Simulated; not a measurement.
# Ga2AsP: structures and pressure

These are results of DFT PBE, scalar-relativistic, plane waves, PAW, not measurements. Settings: cutoff 420 eV, Γ-centred meshes no coarser than 0.19 Å⁻¹ for metals and 0.3 Å⁻¹ for insulators (2π included), Gaussian smearing.

These are static lattice energies at zero pressure. Larger cells and other orderings weren't all tried, so the list isn't exhaustive. The k mesh leaves about 4 meV/atom of noise in metals.  Against the elements the lowest lies at -0.38 eV/atom.

4 of the 4 relaxed structures, chosen for unlike contacts. Contacts of a pair count up to 1.25 times its shortest distance.

```csv
cell,type or group,contacts,shortest Ga–P (Å),V (Å³/atom),gap on mesh (eV),ΔE (meV/atom)
A,P6_3/mmc,Ga: 7 Ga + 3 P + 3 As; P: 6 Ga; As: 6 Ga,2.58,18.52,0.00,380
B,R3m,Ga: 2 P + 2 As; P: 4 Ga; As: 4 Ga,2.39,22.24,0.73,0
C,P4/nmm,Ga: 2 Ga + 2 P + 2 As; P: 4 Ga + 4 P; As: 4 Ga,2.63,20.70,0.00,524
D,layered alpha-NaFeO2,Ga: 3 P + 3 As; P: 6 Ga; As: 6 Ga,2.57,18.37,0.00,353
```

**Question.** With H = E + PV at fixed volumes, which structure takes over first under pressure?

**Answer.** Enthalpies over B in meV/atom, with 1 GPa Å³ = 6.24 meV:

```json
{"P (GPa)": "0", "D": "353", "A": "380", "C": "524"}
{"P (GPa)": "7", "D": "183", "A": "217", "C": "456"}
{"P (GPa)": "23", "D": "-204", "A": "-155", "C": "302"}
```

D (layered alpha-NaFeO2) crosses zero first, at 353 / (6.24 × 3.88) = 15 GPa. This holds only while the pressure stays small beside the bulk moduli; compression, and phases that weren't computed, would shift it.

Timing: 11 of the runs behind this (inputs of 2 to 8 atoms) needed 3.1 s to 8.4 min of wall time each (median 92 s), on one thread of various AMD EPYC, Arm Neoverse and Intel Xeon processors (where recorded). Launch command of the longest: `dft run input.yaml --threads 1 --pin off --max-ram 2560MiB --backend cpu --events-out ev --progress --plain --runs-dir out`. Some hosts were shared, and the program was a development build.
